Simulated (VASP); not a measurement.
# Optical response with local fields: compounds in the rock-salt structure

PBE, dielectric function with local fields from the Dyson equation, VASP 6.6.1. Kernel: RPA (Hartree). Cutoff, mesh and other numerical settings are chosen for each system.

| System | k mesh |
|---|---|
| LiH | 8 × 8 × 8 |
| NaH | 8 × 8 × 8 |
| CaO | 6 × 6 × 6 |
| LiF | 6 × 6 × 6 |
| PbS | 6 × 6 × 6 |

Order these by ε at zero frequency, electronic, the largest first.

## Answer

| System | ε at zero frequency, electronic | ε at zero frequency without local fields | Peak of the loss function (eV) | Direct gap on the mesh (eV) |
|---|---|---|---|---|
| PbS | 19.80 | 21.42 | 14.6 | 0.36 |
| LiH | 4.03 | 4.44 | 15.7 | 2.98 |
| CaO | 3.58 | 3.92 | 38.2 | 4.03 |
| NaH | 2.87 | 3.19 | 10.4 | 4.55 |
| LiF | 1.94 | 2.05 | 23.4 | 9.05 |

Limits: The frequency points lie far apart and CSHIFT broadens them, so absorption below the gap isn't real; the meshes are coarse for spectra: peaks stand apart that denser ones merge, and ε at zero frequency can come out too high, most of all with small gaps; spin-orbit coupling is left out, which matters most with heavy elements.

## Input for PbS

INCAR.step1:
```
EDIFF = 1E-8
ENCUT = 260
ISMEAR = 0
KPAR = 4
LASPH = T
LCHARG = F
LWAVE = T
PREC = Accurate
SIGMA = 0.02
```

INCAR.step2:
```
ALGO = Exact
EDIFF = 1E-7
ENCUT = 260
ISMEAR = 0
ISTART = 1
KPAR = 4
LASPH = T
LCHARG = F
LOPTICS = T
LWAVE = T
NBANDS = 91
NEDOS = 2000
NELM = 1
PREC = Accurate
SIGMA = 0.02
```

INCAR.step3:
```
ALGO = CHI
CSHIFT = 0.3
ENCUT = 260
ENCUTGW = 200
ISMEAR = 0
ISTART = 1
KPAR = 4
LASPH = T
LCHARG = F
LRPA = T
LWAVE = F
NBANDS = 91
NOMEGA = 120
PREC = Accurate
SIGMA = 0.02
```

KPOINTS:
```
Automatic mesh
0
Gamma
  6 6 6
  0 0 0
```

POSCAR:
```
PbS
1.0
    0.0000000000      2.9657500000      2.9657500000
    2.9657500000      0.0000000000      2.9657500000
    2.9657500000      2.9657500000      0.0000000000
Pb S
1 1
Direct
    0.0000000000      0.0000000000      0.0000000000
    0.5000000000      0.5000000000      0.5000000000
```

Commands (each step's output is kept before the next begins):
```
cat potpaw_PBE.64/Pb_d_GW/POTCAR potpaw_PBE.64/S_GW/POTCAR > POTCAR
cp INCAR.step1 INCAR
mpirun -np 4 vasp_std > vasp.out
cp INCAR.step2 INCAR
mpirun -np 4 vasp_std > vasp.out
cp INCAR.step3 INCAR
mpirun -np 4 vasp_std > vasp.out
```

Time and hardware: 5 timed runs behind this (inputs of 2 atoms) needed 20 s to 2.6 min of wall time each (median 43 s), on 4 MPI ranks of various AMD EPYC and Intel Xeon processors. The hosts were shared with other jobs, which can slow a run.
